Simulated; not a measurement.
**NiSe, one cell by several methods**

```
Ni Se
1.0
     3.66130    0.00000    0.00000
    -1.83065    3.17078    0.00000
     0.00000    0.00000    5.35620
Ni Se
2 2
Direct
  0.00000 0.00000 0.00000
  0.00000 0.00000 0.50000
  0.33333 0.66667 0.25000
  0.66667 0.33333 0.75000
```

Atoms are numbered in the order listed.

Conventional cell: a = 3.661 Å, b = 3.661 Å, c = 5.356 Å, α = 90.00°, β = 90.00°, γ = 120.00°. Ni (atom 1) is surrounded by 6 Se at 2.50 Å and 2 Ni at 2.68 Å. Se (atom 3) has 6 Ni at 2.50 Å as nearest neighbours.

The cell is COD entry 9008904, as deposited and not checked against the literature; nothing was relaxed.

Levels of theory: DFT, PBE, PAW with the program's default frozen-core files, scalar-relativistic; DFT, PBE, all-electron PAW with datasets made for the crystal, scalar-relativistic; DFT, PBE, all-electron LAPW, scalar-relativistic.

For PAW: a Γ-centred 13×13×8 k mesh, Fermi–Dirac smearing of 0.08 eV, cutoff 420 eV, spin-polarised from start moments Ni1 1.5, Ni2 1.5 μB (the moments died away, and the run ended non-magnetic). The crystal-made all-electron datasets (AE datasets) take a cutoff of 360 eV at this cell. LAPW targets a basis error of 1 meV/atom. The runs share mesh, smearing and spin set-up. Plane-wave (PAW) pressures include the program's estimate of the Pulay term.

Stress and pressure are positive in compression.

Levels count from the Fermi level.

| quantity | PAW | AE datasets | LAPW |
| --- | --- | --- | --- |
| pressure (GPa) | -0.21 | -0.19 | -0.19 |
| stress xx (GPa) | 0.85 | 0.87 | 0.88 |
| stress zz (GPa) | -2.32 | -2.31 | -2.31 |
| highest filled level at Γ (eV) | -0.025 | -0.026 | -0.026 |
| lowest empty level at Γ (eV) | 1.531 | 1.531 | 1.531 |
| highest filled level at A (eV) | -1.444 | -1.445 | -1.445 |
| lowest empty level at A (eV) | 0.720 | 0.720 | 0.720 |
| highest filled level at M (eV) | -0.863 | -0.862 | -0.862 |
| lowest empty level at M (eV) | 0.617 | 0.617 | 0.617 |

PAW's pressure differs from the LAPW value by -0.02 GPa. Datasets made for the crystal and LAPW share parts of one code, so their agreement isn't an independent check.

Cost: 3 timed runs behind this (inputs of 4 atoms) took 36 s to 1.7 min of wall time each, on one thread (processor not recorded). The program was a development build.
